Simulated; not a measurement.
CuPt: the effect of functional

The system is CuPt.

```xyz
2
Lattice="1.3439 0.7759 4.1871 -1.3439 0.7759 4.1871 0.0000 -1.5518 4.1871" Properties=species:S:1:pos:R:3 pbc="T T T"
Pt    0.0000    0.0000    6.2806
Cu    0.0000    0.0000    0.0000
```

The cell comes from a database or a generator and needn't be the stable form of this composition.

The cell isn't the ideal one: volume scaled by 0.96.

Alike in all runs:

| Item | Value |
| --- | --- |
| Program | unnamed code |
| Task | single point |
| Potentials or basis | built-in PAW |
| k mesh | 11 × 11 × 11 |
| Occupations | fermi-dirac, width 0.05 eV |
| Spin | no spin polarisation |

**Question.** One run gave: pressure 9.4 GPa. Which functional did it use?
A. PBEsol
B. r2SCAN
C. LDA

**Answer.** B.

```csv
functional,cutoff,pressure (GPa)
LDA,420 eV (not typed: the program's choice for these potentials),-0.5
PBEsol,420 eV (not typed: the program's choice for these potentials),5.6
r2SCAN,500 eV (not typed: the program's choice for these potentials),9.4
```

Caveats: the PAW data sets come from PBE, with cores solved anew for the run's functional, which leaves a small shift of forces and pressure.

Wall time of the runs with 2 atoms in the input: PBEsol single point, 4.8 s; LDA single point, 6.3 s; r2SCAN single point, 8 s. They ran on one thread of Intel Xeon at 2.3 GHz. The times give a sense of scale, and aren't a controlled comparison. The hosts were shared with other jobs. The program was a development build.
